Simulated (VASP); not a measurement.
# HfSi2 (Cmcm) in VASP: further runs, part 3 of 3

VASP 6.6.1. Earlier steps stand in the parts before.

**4. Relaxation of cell and atoms, BLYP+D3**

The input, INCAR:

```
AGGAC    = 1.0          
AGGAX    = 1.0          
ALDAC    = 0.0          
ALDAX    = 1.0          
ALGO     = Fast           # electronic algorithm
EDIFF    = 1E-6           # SCF threshold, eV
EDIFFG   = -0.01          # ionic threshold
ENCUT    = 600            # plane-wave cutoff, eV
GGA      = B5             # functional
IBRION   = 2              # ionic algorithm
ISIF     = 3              # what is computed and relaxed
ISMEAR   = -1             # smearing method
IVDW     = 11             # dispersion correction
LASPH    = True           # aspherical terms in the spheres
LCHARG   = False          # write CHGCAR
LREAL    = False          # projectors in reciprocal space
LWAVE    = False          # write WAVECAR
NELM     = 100            # most SCF steps
NSW      = 40             # ionic steps
PREC     = Accurate       # precision mode
SIGMA    = 0.05           # smearing width, eV
VDW_S6   = 1.0          
VDW_S8   = 1.682        
VDW_SR   = 1.094        
VDW_SR8  = 1.0
```

The input, KPOINTS:

```
k-points
0
Gamma
  8 8 7
```

The input, POSCAR:

```
HfSi2
1.0
    1.8360000000     -7.2850000000      0.0000000000
    1.8360000000      7.2850000000      0.0000000000
    0.0000000000      0.0000000000      3.6410000000
Hf Si
2 4
Direct
    0.1060000000      0.8940000000      0.2500000000
    0.8940000000      0.1060000000      0.7500000000
    0.7500000000      0.2500000000      0.2500000000
    0.2500000000      0.7500000000      0.7500000000
    0.4410000000      0.5590000000      0.2500000000
    0.5590000000      0.4410000000      0.7500000000
```

Potentials or basis: VASP PAW PBE potentials, release 64 (Hf_pv, Si).

Command:

```sh
> cat potpaw_PBE.64/Hf_pv/POTCAR potpaw_PBE.64/Si/POTCAR > POTCAR
> mpirun -np 1 vasp_std > vasp.out
```

OUTCAR:

```text
EDIFF = 1E-6
   EDIFFG = -0.01
   ENCUT = 600
   GGA = B5
   IBRION = 2
   ISIF = 3
   ISMEAR = -1
   IVDW = 11
   LASPH = True
   LREAL = False
   NELM = 100
   NSW = 40
   PREC = Accurate
 IVDW          = 11

 ion  position               nearest neighbor table
   1  0.106  0.894  0.250-   6 2.67   6 2.67   6 2.67   6 2.67   4 2.78   4 2.78   3 2.79   3 2.79
                             5 3.02   5 3.02   2 3.59   2 3.59
   2  0.894  0.106  0.750-   5 2.67   5 2.67   5 2.67   5 2.67   3 2.78   3 2.78   4 2.79   4 2.79
                             6 3.02   6 3.02   1 3.59   1 3.59
   3  0.750  0.250  0.250-   4 2.59   4 2.59   4 2.59   4 2.59   2 2.78   2 2.78   1 2.79   1 2.79

   4  0.250  0.750  0.750-   3 2.59   3 2.59   3 2.59   3 2.59   1 2.78   1 2.78   2 2.79   2 2.79

   5  0.441  0.559  0.250-   6 2.50   6 2.50   2 2.67   2 2.67   2 2.67   2 2.67   1 3.02   1 3.02

   6  0.559  0.441  0.750-   5 2.50   5 2.50   1 2.67   1 2.67   1 2.67   1 2.67   2 3.02   2 3.02

  LATTYP: Found a base centered orthorhombic cell.
 ALAT       =     3.6720000000
 B/A-ratio  =     3.9678649237
 C/A-ratio  =     0.9915577342

  Lattice vectors:

 A1 = (   1.8360000000,  -7.2850000000,   0.0000000000)
 A2 = (   1.8360000000,   7.2850000000,   0.0000000000)
 A3 = (   0.0000000000,   0.0000000000,   3.6410000000)

Analysis of symmetry for initial positions (statically):
=====================================================================
 Subroutine PRICEL returns:
 Original cell was already a primitive cell.

 Routine SETGRP: Setting up the symmetry group for a
 base centered orthorhombic supercell.

 Subroutine GETGRP returns: Found  8 space group operations
 (whereof  4 operations were pure point group operations)
 out of a pool of  8 trial point group operations.

The static configuration has the point symmetry C_2h.
 The point group associated with its full space group is D_2h.

Analysis of symmetry for dynamics (positions and initial velocities):
=====================================================================
 Subroutine PRICEL returns:
 Original cell was already a primitive cell.

 Routine SETGRP: Setting up the symmetry group for a
 base centered orthorhombic supercell.

 Subroutine GETGRP returns: Found  8 space group operations
 (whereof  4 operations were pure point group operations)
 out of a pool of  8 trial point group operations.

The dynamic configuration has the point symmetry C_2h.
 The point group associated with its full space group is D_2h.

 Subroutine INISYM returns: Found  8 space group operations
 (whereof  4 operations are pure point group operations),
 and found     1 'primitive' translations

----------------------------------------------------------------------------------------

                                     Primitive cell

  volume of cell :      97.3986

  direct lattice vectors                    reciprocal lattice vectors
     1.836000000 -7.285000000  0.000000000     0.272331155 -0.068634180  0.000000000
     1.836000000  7.285000000  0.000000000     0.272331155  0.068634180  0.000000000
     0.000000000  0.000000000  3.641000000     0.000000000  0.000000000  0.274649821

  length of vectors
     7.512797149  7.512797149  3.641000000     0.280846770  0.280846770  0.274649821

  position of ions in fractional coordinates (direct lattice)
     0.106000000  0.894000000  0.250000000
     0.894000000  0.106000000  0.750000000
     0.750000000  0.250000000  0.250000000
     0.250000000  0.750000000  0.750000000
     0.441000000  0.559000000  0.250000000
     0.559000000  0.441000000  0.750000000

[... 38 lines left out ...]
  0.125000  0.000000  0.000000      4.000000
  0.250000  0.000000  0.000000      4.000000
  0.375000  0.000000  0.000000      4.000000
  0.500000  0.000000  0.000000      2.000000
  0.125000  0.125000  0.000000      2.000000
[... 16 lines left out ...]
  0.125000  0.000000  0.142857      8.000000
  0.250000  0.000000  0.142857      8.000000
 [... further k-points ...]
   k-points           NKPTS =     84   k-points in BZ     NKDIM =     84   number of bands    NBANDS=     22
   number of dos      NEDOS =    301   number of ions     NIONS =      6
   total plane-waves  NPLWV = 108000
   dimension x,y,z NGX =    60 NGY =   60 NGZ =   30
   dimension x,y,z NGXF=   120 NGYF=  120 NGZF=   60
   ions per type =               2   4
   NGX,Y,Z   is equivalent  to a cutoff of  13.28, 13.28, 13.70 a.u.
   NGXF,Y,Z  is equivalent  to a cutoff of  26.55, 26.55, 27.40 a.u.
 SYSTEM =  unknown system
   PREC   = accura    normal or accurate (medium, high low for compatibility)
   ISTART =      0    job   : 0-new  1-cont  2-samecut
   ICHARG =      2    charge: 1-file 2-atom 10-const
   ISPIN  =      1    spin polarized calculation?
   LNONCOLLINEAR =      F non collinear calculations
   LSORBIT =      F    spin-orbit coupling
   LASPH  =      T    aspherical Exc in radial PAW
   ENCUT  =  600.0 eV  44.10 Ry    6.64 a.u.  15.00 15.00  7.27*2*pi/ulx,y,z
   NELM   =    100;   NELMIN=  2; NELMDL= -5     # of ELM steps
   EDIFF  = 0.1E-05   stopping-criterion for ELM
   LREAL  =      F    real-space projection
   EDIFFG = -.1E-01   stopping-criterion for IOM
   NSW    =     40    number of steps for IOM
   IBRION =      2    ionic relax: 0-MD 1-quasi-New 2-CG
   NFREE  =      1    steps in history (QN), initial steepest desc. (CG)
   ISIF   =      3    stress and relaxation
   ISYM   =      2    0-nonsym 1-usesym 2-fastsym
   POTIM  = 0.5000    time-step for ionic-motion
   TEBEG  =    0.0;   TEEND  =   0.0 temperature during run
   PSTRESS=    0.0 pullay stress
   NELECT =      36.0000    total number of electrons
   NUPDOWN=      -1.0000    fix difference up-down
   EMIN   =  10.00;   EMAX   =-10.00  energy-range for DOS
   EFERMI =   0.00;   METHOD = LEGACY
   ISMEAR =    -1;   SIGMA  =   0.05  broadening in eV -4-tet -1-fermi 0-gaus
   EFERMI_NEDOS =   21; number of points for ismear=-14 and -15
   IALGO  =     68    algorithm
   IMIX   =      4    mixing-type and parameters
     AMIX     =   0.40;   BMIX     =  1.00
     AMIX_MAG =   1.60;   BMIX_MAG =  1.00
  volume/ion in A,a.u.               =      16.23       109.55
  Fermi-wavevector in a.u.,A,eV,Ry     =   1.174874  2.220190 18.780521  1.380329
  Thomas-Fermi vector in A             =   2.311264
   LORBIT       =      0    0 simple, 1 ext, 2 COOP (PROOUT), +10 PAW based schemes
   GGA     = B5    functional components
   LHFCALC =     F    Hartree Fock is set to
   AEXX    =    0.0000 exact exchange contribution
   IVDW    =    11    specifies the selected vdW correction
   LEPSILON=     F    determine dielectric tensor
   LRPA    =     F    only Hartree local field effects (RPA)
 conjugate gradient relaxation of ions
 non-spin polarized calculation
 RMM-DIIS sequential band-by-band and
  energy-cutoff  :      600.00
  volume of cell :       97.40
 maximum number of plane-waves:      3285
   NGX = 29   NGY = 29   NGZ = 15

--------------------------------------- Ionic step        1  -------------------------------------------

 number of electron      35.9999998 magnetization

 Free energy of the ion-electron system (eV)
  ---------------------------------------------------
  ext. energy  EPLUGINS =         0.00000000
  ---------------------------------------------------
  free energy    TOTEN  =       -37.86177786 eV

  energy without entropy =      -37.84903912  energy(sigma->0) =      -37.85540849

------------------------ aborting loop because EDIFF is reached ----------------------------------------

 Edisp (eV)   -3.49221

 E8    (eV) :    -2.4818
[... 117 lines left out ...]
  FREE ENERGIE OF THE ION-ELECTRON SYSTEM (eV)
  ---------------------------------------------------
  free  energy   TOTEN  =       -41.4110871419 eV

  energy  without entropy=      -41.3980299829  energy(sigma->0) =      -41.40455856

[... ionic steps 4 to 8 ...]

--------------------------------------- Ionic step        9  -------------------------------------------

 number of electron      36.0000001 magnetization

------------------------ aborting loop because EDIFF is reached ----------------------------------------
[... 83 lines left out ...]
--------------------------------------- Ionic step       11  -------------------------------------------

 number of electron      36.0000001 magnetization

 Free energy of the ion-electron system (eV)
  ---------------------------------------------------
  ext. energy  EPLUGINS =         0.00000000
  ---------------------------------------------------
  free energy    TOTEN  =       -37.96614420 eV

  energy without entropy =      -37.95272645  energy(sigma->0) =      -37.95943532

 E-fermi :   8.7984     XC(G=0): -10.7137

 val. band max:        8.7727213736   @ k =  -0.2500   0.1250   0.1429
 cond. band min:       8.8024937863   @ k =   0.5000   0.2500   0.1429
 fundamental gap:      0.0297724127
 Fermi energy:         8.7984409170

 k-point     1 :       0.0000    0.0000    0.0000
  band No.  band energies     occupation
      1     -22.0160      2.00000
      2     -21.9225      2.00000
      3     -21.9152      2.00000
      4     -21.9100      2.00000
      5     -21.8603      2.00000
      6     -21.8378      2.00000
[... 589 lines left out ...]
     21      10.6464      0.00000
     22      10.9892      0.00000

 [... further k-points ...]

------------------------ aborting loop because EDIFF is reached ----------------------------------------

 Edisp (eV)   -3.46159

 E8    (eV) :    -2.4629
[... 29 lines left out ...]
  FREE ENERGIE OF THE ION-ELECTRON SYSTEM (eV)
  ---------------------------------------------------
  free  energy   TOTEN  =       -41.4277292159 eV

  energy  without entropy=      -41.4143114635  energy(sigma->0) =      -41.42102034

 reached required accuracy - stopping structural energy minimisation
```

Wall time 18 min (1 thread of Intel Xeon 6975P-C (Granite Rapids), shared host); peak memory 0.47 GiB.

Results:

```yaml
Free_energy: -41.4277 eV
Relaxed_volume: 16.37 Å³/atom
Relaxed_cell: a = 7.598 Å, b = 7.598 Å, c = 3.635 Å, α = 90.00°, β = 90.00°, γ = 152.10°
Space_group_after_relaxing_to_0.05_Å: Cmcm (No. 63)
Energy_gained_by_relaxing: 12.3 meV/atom
Ionic_steps: 11
Pressure_after_relaxing: -0.1 GPa
Largest_force_after_relaxing: 0.005 eV/Å
Band_gap_on_the_k_mesh: none (metal or under the smearing width)
Dispersion_energy_per_atom: -0.577 eV
```

Forces in eV/Å, atoms in the order of the input:
```
Hf   0.000  0.003  0.000
Hf   0.000 -0.003  0.000
Si   0.000 -0.005  0.000
Si   0.000  0.005  0.000
Si   0.000 -0.002  0.000
Si   0.000  0.002  0.000
```

Step by step:
| step | energy change (eV) | largest force (eV/Å) | pressure (GPa) | volume (Å³) |
| --- | --- | --- | --- | --- |
| 1 | 0.0000 | 0.7749 | 0.37 | 97.40 |
| 2 | -0.0467 | 0.4170 | -0.28 | 97.92 |
| 3 | -0.0571 | 0.1233 | -0.63 | 98.30 |
| 4 | -0.0685 | 0.0657 | 0.79 | 97.44 |
| 5 | -0.0685 | 0.0650 | 0.78 | 97.45 |
| 6 | -0.0723 | 0.1338 | -0.40 | 98.39 |
| 7 | -0.0725 | 0.1200 | -0.15 | 98.19 |
| 8 | -0.0736 | 0.0262 | 0.03 | 98.12 |
| 9 | -0.0737 | 0.0172 | 0.06 | 98.11 |
| 10 | -0.0737 | 0.0170 | 0.07 | 98.10 |
| 11 | -0.0737 | 0.0046 | -0.05 | 98.21 |

Final structure:
```xyz
6
Lattice="1.8319 -7.3743 0.0000 1.8319 7.3743 0.0000 0.0000 0.0000 3.6351" Properties=species:S:1:pos:R:3 pbc="T T T"
Hf    1.8319    5.7943    0.9088
Hf    1.8319   -5.7943    2.7263
Si    1.8319   -3.6825    0.9088
Si    1.8319    3.6825    2.7263
Si    1.8319    0.7786    0.9088
Si    1.8319   -0.7786    2.7263
```

Levels at points of the mesh, in eV from the Fermi level:
| k point | band 15 | band 16 | band 17 | band 18 | band 19 | band 20 | band 21 | band 22 |
| --- | --- | --- | --- | --- | --- | --- | --- | --- |
| (0.00, 0.00, 0.00) | -2.51 | -2.46 | -2.40 | -0.05 | 1.38 | 1.41 | 1.52 | 1.88 |
| (0.50, 0.00, 0.00) | -2.05 | -1.50 | -0.87 | -0.49 | -0.39 | 0.74 | 1.00 | 2.19 |
| (0.50, 0.50, 0.00) | -2.68 | -2.05 | -1.62 | 0.37 | 1.29 | 1.31 | 1.69 | 1.95 |

Caveat: the PAW data sets were made with another functional, which shifts forces and pressure a little; pairwise dispersion overbinds metals, which lowers pressure and volume.

**5. For comparison**

An earlier run on the cell as given: functional PBE; potentials or basis VASP PAW PBE potentials, release 64 (Hf_pv, Si); cutoff 520 eV; k mesh 8 × 8 × 7; occupations fermi-dirac, width 0.05 eV; no spin polarisation.

* Pressure: 1.2 GPa
* Largest force: 0.672 eV/Å
* Band gap on the k mesh: none (metal or under the smearing width)

**6. The runs side by side**

| task | level | cell | cutoff (eV) | smearing | gap on the mesh (eV) | pressure (GPa) | largest force (eV/Å) |
| --- | --- | --- | --- | --- | --- | --- | --- |
| single point | PBE | as given | 520 | gaussian 0.012 eV | none | 1.2 | 0.66 |
| single point | PBE | as given | 520 | gaussian 0.014 eV | none | 1.2 | 0.66 |
| relaxation of cell and atoms | BLYP+D3 | relaxed | 600 | fermi-dirac 0.05 eV | none | -0.1 | - |
| single point | PBE | as given | 520 | fermi-dirac 0.05 eV | none | 1.2 | 0.67 |

Alike in all rows: potentials or basis VASP PAW PBE potentials, release 64 (Hf_pv, Si); no spin polarisation; k mesh 8 × 8 × 7.

Every run on the cell as given and a fine mesh finds a metal.

Caveats: the PAW data sets were made with another functional, which shifts forces and pressure a little (some runs); pairwise dispersion overbinds metals, which lowers pressure and volume (some runs).

Total energies depend on the potentials used, so only differences within one code and one set of settings carry meaning.
